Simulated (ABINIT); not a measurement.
Mo2C:

```xyz
3
Lattice="3.0560 0.0000 0.0000 -1.5280 2.6466 0.0000 0.0000 0.0000 4.6390" Properties=species:S:1:pos:R:3 pbc="T T T"
Mo    1.5280    0.8822    3.4803
Mo    0.0000    1.7644    1.1587
C     0.0000    0.0000    2.3195
```

The cell comes from a database or a generator and needn't be the stable form of this composition.

Base run:

- Program: ABINIT 10.8.3 (patched build)
- Functional: PBEsol
- Potentials or basis: PseudoDojo NC SR PBEsol v0.4.1 standard
- Cutoff: 1116 eV
- k mesh: 10 × 10 × 6
- Occupations: fermi-dirac, width 0.05 eV
- Spin: no spin polarisation

Its results: band gap on the k mesh none (metal or under the smearing width); pressure -5.3 GPa; largest force 0.082 eV/Å.

Question: The run is repeated on the same cell with these changes: functional from PBEsol to LDA; potentials or basis from PseudoDojo NC SR PBEsol v0.4.1 standard to JTH PAW LDA v2.0; cutoff from 1116 eV to 517 eV. What comes out?

Answer: Band gap on the k mesh none (metal or under the smearing width); pressure -10.5 GPa; largest force 0.241 eV/Å.

Wall time of the runs with 3 atoms in the input: LDA band structure, 68 s; PBEsol band structure, 4.5 min. They ran on one thread of Arm Neoverse V1. Launch command: `abinit run.abi > log 2>&1`. The times give a sense of scale, and aren't a controlled comparison. The hosts were shared, so the times are rough.
